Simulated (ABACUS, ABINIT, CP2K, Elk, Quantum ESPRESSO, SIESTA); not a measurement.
## The equilibrium volume of ZrC

It takes space group Fm-3m (No. 225, cubic). Conventional cell: a = 4.730 Å, b = 4.730 Å, c = 4.730 Å, α = 90.00°, β = 90.00°, γ = 90.00°. Zr (site symmetry m-3m) has 6 C at 2.37 Å as nearest neighbours. C (site symmetry m-3m) is surrounded by 6 Zr at 2.37 Å.

```csv
rung,level,program and potentials,cutoff (eV),k mesh,smearing,task,spin,core time,chip,equilibrium volume (Å³/atom),notes
GGA,PBE,"ABINIT, PseudoDojo NC SR PBE v0.4.1 standard",1116,8 × 8 × 8,fermi-dirac 0.05,relaxation of cell and atoms,off,-,Arm Neoverse V2,13.06,-
LDA,LDA,"ABINIT, PseudoDojo NC SR LDA v0.4.1 standard",1116,8 × 8 × 8,fermi-dirac 0.05,relaxation of cell and atoms,off,-,Arm Neoverse V1,12.52,-
GGA,PBEsol,"ABACUS, PseudoDojo NC SR 0.4.1 PBEsol standard, plane waves",1116,10 × 10 × 10,fermi-dirac 0.05,equation of state,off,-,Intel Xeon Platinum 8375C Ice Lake,12.74,-
GGA,PBEsol,"Quantum ESPRESSO, PseudoDojo 0.4 FR PBEsol standard",1116,10 × 10 × 10,fermi-dirac 0.05,equation of state,"SOC, no magnetisation",8.1 min,AMD EPYC 7B13 Zen 3,12.74,-
GGA,PBEsol,"Elk, all-electron APW+lo, large basis",-,10 × 10 × 10,fermi-dirac 0.05,equation of state,off,-,Intel Xeon Platinum 8488C Sapphire Rapids,(a),-
non-local van der Waals functional,rev-vdW-DF2,"CP2K, POTENTIAL_UZH Zr GTH-PBE-q12, C GTH-PBE-q4; TZVP-MOLOPT-PBE-GTH basis",-,7 × 7 × 7,fermi-dirac 0.05,relaxation of cell and atoms,off,-,Arm Neoverse V1,13.08,atomic basis; potentials made for PBE
GGA,PBEsol,"SIESTA, files PseudoDojo sr-pbesol-0.4.1-standard, DZP (energy shift 0.003 Ry; two zetas on semicore shells)",-,10 × 10 × 10,fermi-dirac 0.05,equation of state,off,-,Intel Xeon Platinum 8375C Ice Lake,12.85,atomic basis
```

Times are single runs on shared hosts, so they are rough. Smearing widths are in eV. For a metal such meshes aren't converged. Meshes differ between rows, which moves values too. Meshes are those of the run's cell of 2 atoms unless a note names another. Relaxations start from the cell shown or near it and stop with a little pressure left. Runs on faulty files, with rough fits or with known faults for this quantity aren't shown.

**Question.** Estimate the value left out from the other rows.

**Answer.** (a) 12.73 Å³/atom.

The version of Quantum ESPRESSO was 7.5.
